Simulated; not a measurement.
The following input was run with an electronic-structure code.

```yaml
crystal:
  lattice:
    - [5.91, 0.0, 0.0]
    - [0.0, 5.91, 0.0]
    - [0.0, 0.0, 5.91]
  atoms:
    - { symbol: Ni, position: [0.976, 0.976, 0.976] }
    - { symbol: Ni, position: [0.524, 0.024, 0.476] }
    - { symbol: Ni, position: [0.476, 0.524, 0.024] }
    - { symbol: Ni, position: [0.024, 0.476, 0.524] }
    - { symbol: Sb, position: [0.625, 0.625, 0.625] }
    - { symbol: Sb, position: [0.875, 0.375, 0.125] }
    - { symbol: Sb, position: [0.125, 0.875, 0.375] }
    - { symbol: Sb, position: [0.375, 0.125, 0.875] }
    - { symbol: S, position: [0.39, 0.39, 0.39] }
    - { symbol: S, position: [0.11, 0.61, 0.89] }
    - { symbol: S, position: [0.89, 0.11, 0.61] }
    - { symbol: S, position: [0.61, 0.89, 0.11] }
basis:
  ecutwfc: 420
kpoints:
  mp_grid: { grid: [6, 6, 6] }
hamiltonian:
  xc: pbesol
scf:
  occupations: { method: gaussian, width: 0.1 }
output:
  forces: true
  stress: true
  eigenvalues: true
  populations: true
```

Command:
```bash
dft run input.yaml --threads 2 --pin off --max-ram 3584MiB --backend cpu --events-out ev --progress --plain --runs-dir out
```

Computed with DFT PBEsol, scalar-relativistic, plane waves, PAW.

Abridged output (iterations and final results):

```
SCF iter   1: F=—  HF=-52396.280630 eV  |F-HF|=—  |Δ(HF+E_count)|=         —  Δρ=1.54e-2  dr2=3.37e-1  ethr=1.77e-3  ⟨swp⟩=6.5  Hψ=8865  notcnv=0  defer=45
SCF iter   2: F=—  HF=-52396.241730 eV  |F-HF|=—  |Δ(HF+E_count)|=   3.89e-2  Δρ=5.33e-3  dr2=5.29e-2  ethr=2.16e-4  ⟨swp⟩=2.0  Hψ=2805  notcnv=0  defer=74
SCF iter   3: F=—  HF=-52396.234696 eV  |F-HF|=—  |Δ(HF+E_count)|=   7.03e-3  Δρ=1.22e-3  dr2=4.87e-3  ethr=3.39e-5  ⟨swp⟩=1.4  Hψ=2270  notcnv=0  defer=74
SCF iter   4: F=—  HF=-52396.233841 eV  |F-HF|=—  |Δ(HF+E_count)|=   8.55e-4  Δρ=2.50e-4  dr2=2.28e-4  ethr=3.12e-6  ⟨swp⟩=2.0  Hψ=3082  notcnv=0  defer=74
SCF iter   5: F=—  HF=-52396.233792 eV  |F-HF|=—  |Δ(HF+E_count)|=   4.83e-5  Δρ=7.15e-5  dr2=1.14e-5  ethr=1.46e-7  ⟨swp⟩=2.0  Hψ=3540  notcnv=0  defer=74
SCF iter   6: F=—  HF=-52396.233438 eV  |F-HF|=—  |Δ(HF+E_count)|=   3.54e-4  Δρ=3.51e-5  dr2=2.41e-6  ethr=7.30e-9  ⟨swp⟩=2.0  Hψ=3826  notcnv=0  defer=74
SCF iter   7: F=—  HF=-52396.233438 eV  |F-HF|=—  |Δ(HF+E_count)|=   6.13e-8  Δρ=7.49e-6  dr2=1.31e-7  ethr=1.55e-9  ⟨swp⟩=2.3  Hψ=3055  notcnv=0  defer=74
SCF iter   8: F=-52396.233438 eV  HF=-52396.233438 eV  |F-HF|=7.06e-9  |Δ(HF+E_count)|=   2.44e-9  Δρ=3.26e-6  dr2=1.47e-8  ethr=6.41e-11  ⟨swp⟩=9.7  Hψ=10084  notcnv=0
SCF 1 converged in 8 iterations: F = -52396.233438 eV  dr2 = 1.47e-8
SCF converged after 8 iterations
Free energy (F): -52396.233438 eV
Harris-Foulkes:  -52396.233438 eV  (|F-HF|=7.06e-9)
Internal energy: -52396.205215 eV  (E = F + TS)
E sigma→0 (E₀):  -52396.219326 eV
Entropy (-TS):   -0.028223 eV (-2.352 meV/atom)
Fermi energy:    12.880771 eV
--- Per-component energies (eV) ---
  E_band       = -1908.894616
  E_kinetic    = 2401.283672
  E_local      = -24129.743706  (includes V_loc(G=0)·N_el)
  E_nonlocal   = 4132.972586
  E_hartree    = 10491.303568
  E_xc         = -1276.904700
  E_vxc        = -1179.618516  (∫ρ·V_xc dr)
  E_paw        = -26729.630319  (= ΣΔE_a)
  E_vpaw       = -4116.379124  (= ΣTr[D̂ρ^β])
  E_aug_tail   = 0.001827  (compensation charges beyond the density's cutoff)
  E_ewald      = -17287.852522
  E_core_change = 2.364381  (= ΣΔE_core)
  E_smearing   = -0.028223  (= −TS)
--- Forces (eV/Å), atoms counted from 1 ---
  atom   1  Ni     0.10177700     0.10177700     0.10177700
  atom   2  Ni    -0.10177700    -0.10177700     0.10177700
  atom   3  Ni     0.10177700    -0.10177700    -0.10177700
  atom   4  Ni    -0.10177700     0.10177700    -0.10177700
  atom   5  Sb     0.62404891     0.62404891     0.62404891
  atom   6  Sb    -0.62404891    -0.62404891     0.62404891
  atom   7  Sb     0.62404891    -0.62404891    -0.62404891
  atom   8  Sb    -0.62404891     0.62404891    -0.62404891
  atom   9  S     -0.75592451    -0.75592451    -0.75592451
  atom  10  S      0.75592451     0.75592451    -0.75592451
  atom  11  S     -0.75592451     0.75592451     0.75592451
  atom  12  S      0.75592451    -0.75592451     0.75592451
--- Stress (GPa, compression-positive) ---
       -0.923202       0.000000       0.000000
        0.000000      -0.923202       0.000000
        0.000000       0.000000      -0.923202
  P = ⅓ Tr σ = -0.9232 GPa (-9.232 kbar)
--- Band table (eV; the first three rows and the last of 24) ---
  k-point 0: bands = ["-90.2006", "-90.2006", "-90.2006", "-90.2006", "-50.7660", "-50.7660", "-50.7660", "-50.7658", "-50.7658", "-50.7657", "-50.7657", "-50.7657", "-50.7359", "-50.7359", "-50.7359", "-50.7359", "-16.4518", "-16.4425", "-16.4425", "-16.4425", "-16.3924", "-16.3924", "-16.3924", "-16.3838", "-16.3838", "-16.3747", "-16.3747", "-16.3747", "-16.3146", "-16.3146", "-16.3146", "-16.3023", "-16.3023", "-16.3023", "-16.2883", "-16.2883", "-2.4743", "-0.9358", "-0.9358", "-0.9358", "3.1204", "3.1204", "3.1204", "3.8687", "6.8356", "6.8356", "6.8356", "7.6641", "7.6641", "7.6641", "7.9936", "7.9936", "8.4521", "8.4521", "8.4521", "8.8851", "9.2122", "9.2122", "9.2122", "9.8693", "9 ...
  k-point 1: bands = ["-90.2006", "-90.2006", "-90.2006", "-90.2006", "-50.7660", "-50.7660", "-50.7659", "-50.7658", "-50.7658", "-50.7658", "-50.7658", "-50.7658", "-50.7359", "-50.7359", "-50.7359", "-50.7359", "-16.4514", "-16.4444", "-16.4423", "-16.4412", "-16.3933", "-16.3917", "-16.3908", "-16.3854", "-16.3842", "-16.3783", "-16.3735", "-16.3721", "-16.3153", "-16.3148", "-16.3131", "-16.3029", "-16.3025", "-16.3001", "-16.2893", "-16.2889", "-2.3948", "-1.1234", "-0.9182", "-0.8590", "2.8221", "3.1721", "3.4953", "3.7220", "6.5986", "6.6961", "6.8474", "7.4461", "7.5188", "7.7950", "7.8272", "8.2965", "8.3673", "8.4441", "8.7398", "8.9347", "9.1627", "9.2689", "9.7628", "9.9126", "9 ...
  k-point 2: bands = ["-90.2006", "-90.2006", "-90.2006", "-90.2006", "-50.7660", "-50.7660", "-50.7659", "-50.7658", "-50.7658", "-50.7658", "-50.7658", "-50.7658", "-50.7359", "-50.7359", "-50.7359", "-50.7359", "-16.4504", "-16.4466", "-16.4417", "-16.4408", "-16.3930", "-16.3896", "-16.3889", "-16.3886", "-16.3853", "-16.3824", "-16.3717", "-16.3707", "-16.3156", "-16.3153", "-16.3105", "-16.3047", "-16.3001", "-16.2969", "-16.2922", "-16.2908", "-2.1670", "-1.4459", "-0.8773", "-0.8326", "2.7465", "3.1688", "3.5493", "3.7231", "6.3891", "6.4019", "6.6001", "7.3548", "7.4178", "7.4566", "8.1291", "8.1428", "8.6503", "8.7047", "9.0548", "9.1238", "9.2787", "9.3614", "10.0113", "10.1999",  ...
  k-point 23: bands = ["-90.2006", "-90.2006", "-90.2006", "-90.2006", "-50.7659", "-50.7659", "-50.7659", "-50.7659", "-50.7658", "-50.7658", "-50.7658", "-50.7658", "-50.7359", "-50.7359", "-50.7359", "-50.7359", "-16.4450", "-16.4450", "-16.4450", "-16.4450", "-16.3933", "-16.3933", "-16.3933", "-16.3933", "-16.3744", "-16.3744", "-16.3744", "-16.3744", "-16.3079", "-16.3079", "-16.3079", "-16.3079", "-16.2983", "-16.2983", "-16.2983", "-16.2983", "-1.2412", "-1.2412", "-1.2412", "-1.2412", "2.5773", "2.5773", "2.5773", "2.5773", "7.0803", "7.0803", "7.0803", "7.0803", "8.5245", "8.5245", "8.5245", "8.5245", "8.6652", "8.6652", "8.6652", "8.6652", "10.6131", "10.6131", "10.6131", "10.6131 ...
--- Löwdin populations: 12 sites ---
  site symbol q [e]
     0     Ni     17.5173
     1     Ni     17.5173
     2     Ni     17.5173
     3     Ni     17.5173
     4     Sb     14.7804
     5     Sb     14.7804
     6     Sb     14.7804
     7     Sb     14.7804
     8      S      6.3796
     9      S      6.3796
    10      S      6.3796
    11      S      6.3796
  spilling = 0.008275 (of n_electrons = 156.000000)
```

The run converged.

Time: 37 s on 2 threads of Arm Neoverse V1 (shared host), peak memory 0.69 GiB.

 Spin polarisation was left out, and a magnetic state may lie lower.